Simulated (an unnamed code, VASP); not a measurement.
## EuS: VASP and the unnamed code over several settings

```
Eu S
1.0
     0.00000    2.95851    2.95851
     2.95851    0.00000    2.95851
     2.95851    2.95851    0.00000
Eu S
1 1
Direct
  0.00000 0.00000 0.00000
  0.50000 0.50000 0.50000
```

Change from the starting cell: volume scaled by 0.98.

Single points on this cell with VASP 6.6.1 and the unnamed code. Each row is one pair of runs. Alike in all rows: spin: collinear, ferromagnetic start; k mesh: 8 × 8 × 8; smearing: fermi-dirac, width 0.05 eV; VASP's potentials, cutoff: VASP PAW PBE potentials, release 64 (Eu, S), 520 eV.

```csv
level,"unnamed code's potentials, cutoff","gap on the k mesh at the Fermi level (eV), VASP","gap on the k mesh at the Fermi level (eV), the unnamed code","pressure (GPa), VASP","pressure (GPa), the unnamed code","net moment per atom (μB), VASP","net moment per atom (μB), the unnamed code"
PBE,"JTH PAW, 780 eV",none,none,-2.0,-2.3,3.49,3.48
PBE,"unnamed-code PAW, 420 eV",none,none,-2.0,-1.6,3.49,3.49
PBE,"PseudoDojo 3+ lanthanides with PseudoDojo standard (PBE files), 770 eV",none,none,-2.0,-10.1,3.49,0.00
PBEsol,"unnamed-code PAW, 420 eV",none,none,-5.1,-4.7,3.48,3.48
```

Pressure (GPa): the two programs differ by at most 8.12; net moment per atom (μB): the two programs differ by at most 3.486.

A gap of «none» marks a metal or a gap that the smearing closes.

In some rows the two programs ended in different magnetic states.

Caveats: spin-orbit coupling is left out, which moves the levels of the heavy elements (some rows); a cell with one magnetic atom can't hold antiferromagnetic order, which such compounds often take (some rows); without U or exact exchange the f levels are misplaced, which can close gaps and shift moments and volumes (some rows); the PAW data sets were made with another functional, which shifts forces and pressure a little (VASP); the 4f electrons are frozen in the core as for a trivalent ion, so they carry no moment and show no levels, and Eu and Yb are often divalent (unnamed code); the starting moments weren't kept (unnamed code); the PAW data sets come from PBE, with cores solved anew for the run's functional, which leaves a small shift of forces and pressure (unnamed code).

Wall times: PBE single point in the unnamed code (3 runs), 5 to 7.5 s each on 1 to 2 threads; PBEsol single point in the unnamed code, 6 s on one thread. They ran on various Arm Neoverse and Intel Xeon processors. Each time covers all that its run computed. The hosts were shared, and the unnamed code was a development build.
